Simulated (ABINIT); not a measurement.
AlPt3:

```
Pt Al
1.0
     3.88993    0.00000    0.00000
     0.00000    3.88993    0.00000
     0.00000    0.00000    3.88993
Pt Al
3 1
Direct
  0.50000 0.00000 0.50000
  0.50000 0.50000 0.00000
  0.00000 0.50000 0.50000
  0.00000 0.00000 0.00000
```

The cell comes from a database or a generator and needn't be the stable form of this composition.

- Program: ABINIT 10.8.3 (patched build)
- Task: single point
- Functional: PBE
- Potentials or basis: JTH PAW PBE v2.0
- Cutoff: 435 eV
- k mesh: 7 × 7 × 7
- Occupations: fermi-dirac, width 0.05 eV
- Spin: no spin polarisation

On this cell: pressure 5.7 GPa; largest force zero by symmetry; band gap on the k mesh none (metal or under the smearing width).

The same run follows on a disturbed copy (atoms moved at random, drawn with an rms of 0.05 Å):

```xyz
4
Lattice="3.8899 0.0000 0.0000 0.0000 3.8899 0.0000 0.0000 0.0000 3.8899" Properties=species:S:1:pos:R:3 pbc="T T T"
Pt    1.9271   -0.0467    1.9541
Pt    1.9423    1.9787    0.0059
Pt    0.0254    1.9369    1.9804
Al    0.0312   -0.0181   -0.0229
```

What changes?

The energy (extrapolated to zero smearing) moves by +16.3 meV/atom; pressure 6.6 GPa; largest force 1.242 eV/Å; band gap on the k mesh none (metal or under the smearing width).

Forces in eV/Å, atoms in the order of the input:
```
Pt   0.505  1.123 -0.161
Pt   0.381 -0.813  0.343
Pt  -0.695 -0.483 -0.367
Al  -0.192  0.174  0.186
```

Stress tensor (GPa, compression positive):
```
6.36 0.13 0.03
0.13 6.60 0.02
0.03 0.02 6.72
```

Run times: of two timed runs behind this (PBE single point; inputs of 4 atoms), the shorter needed 21 s of wall time and the longer 2.6 min, on one thread of Intel Xeon 6975P-C (Granite Rapids). Launch command: `abinit run.abi > log 2>&1`. The hosts were shared, so the times are rough.
